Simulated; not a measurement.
## Band structure of GaFe$_{3}$

```
Ga Fe
1.0
     3.70100    0.00000    0.00000
     0.00000    3.70100    0.00000
     0.00000    0.00000    3.70100
Ga Fe
1 3
Cartesian
  0.0000 0.0000 0.0000
  0.0000 1.8505 1.8505
  1.8505 0.0000 1.8505
  1.8505 1.8505 0.0000
```

Atoms are numbered in the order listed.

The conventional cell has a = 3.701 Å, b = 3.701 Å, c = 3.701 Å, α = 90.00°, β = 90.00°, γ = 90.00°. Around Ga (atom 1) lie 12 Fe at 2.62 Å. Fe (atom 2) has 4 Ga at 2.62 Å and 8 Fe at 2.62 Å as nearest neighbours.

The geometry is COD entry 1525230, unchecked; take it as a test cell.

Other magnetic orders may lie lower; this is the state that the run reached.

These are results of an electronic-structure code, DFT, PBE, all-electron LAPW, scalar-relativistic, not measurements.

Settings: a Γ-centred 9×9×9 k mesh, Fermi–Dirac smearing of 0.03 eV, basis error target 1 meV/atom, spin-polarised from start moments Fe2 3, Fe3 3, Fe4 3 μB, ending with a cell moment of 7.04 μB.

Points in fractions of the reciprocal vectors of this cell: Γ (0, 0, 0), X (0, 0.5, 0), M (0.5, 0.5, 0), R (0.5, 0.5, 0.5). The path joins them by straight lines in the order Γ–X–M–Γ–R–X–R–M; legs that retrace an earlier one aren't tabulated. Energies are in eV from the Fermi level.

Q: Metal or insulator at this level of theory?

A: No gap opens: metallic or semimetallic.

Q: Tabulate bands 35 to 41 of the spin-up channel, counted from the lowest band of the run, along the path.

A: 
```csv
k (1/Å),point,band 35,band 36,band 37,band 38,band 39,band 40,band 41
0.00,Γ,-0.18,-0.18,-0.18,0.39,0.39,0.39,4.95
0.21,,-0.60,-0.60,-0.35,-0.18,1.08,1.08,5.34
0.42,,-1.05,-1.05,-0.93,-0.18,2.23,2.23,5.62
0.64,,-1.42,-1.42,-1.12,-0.18,3.57,3.57,5.71
0.85,X,-1.60,-1.57,-1.16,-0.18,4.64,4.64,5.74
1.06,,-1.58,-1.41,-1.17,-0.32,3.21,4.41,4.84
1.27,,-1.60,-1.19,-1.19,-0.66,1.74,2.47,5.42
1.49,,-1.61,-1.24,-1.10,-1.01,0.86,1.08,6.27
1.70,M,-1.62,-1.29,-1.16,-1.11,0.59,0.59,6.89
2.00,,-1.62,-1.35,-0.93,-0.91,0.63,1.92,5.54
2.30,,-1.31,-1.17,-0.53,-0.53,0.71,3.41,5.00
2.60,,-0.79,-0.74,-0.27,-0.03,0.69,1.54,5.82
2.90,Γ,-0.18,-0.18,-0.18,0.39,0.39,0.39,4.95
3.27,,-1.14,-0.91,-0.30,0.21,1.02,1.02,6.61
3.63,,-1.53,-1.53,-0.40,0.03,0.99,0.99,5.05
4.00,,-1.39,-1.39,-0.46,-0.20,0.10,0.10,2.48
4.37,R,-1.65,-1.65,-0.47,-0.47,-0.47,-0.26,1.35
4.67,,-1.37,-1.37,-0.64,-0.50,0.00,0.20,2.03
4.97,,-1.37,-1.25,-1.17,-0.55,1.39,1.95,2.73
5.27,,-1.52,-1.37,-1.24,-0.41,3.22,3.49,4.12
5.57,X,-1.60,-1.57,-1.16,-0.18,4.64,4.64,5.74
6.77,R,-1.65,-1.65,-0.47,-0.47,-0.47,-0.26,1.35
6.98,,-1.61,-1.40,-0.55,-0.46,-0.27,-0.27,1.82
7.19,,-1.59,-1.20,-0.85,-0.75,0.18,0.18,3.07
7.41,,-1.63,-1.17,-1.13,-1.01,0.49,0.49,4.87
7.62,M,-1.62,-1.29,-1.16,-1.11,0.59,0.59,6.89
```

Timing: the run behind this (4 atoms in its input) took 71 s (wall time) on one thread (processor not recorded). The program was a development build.
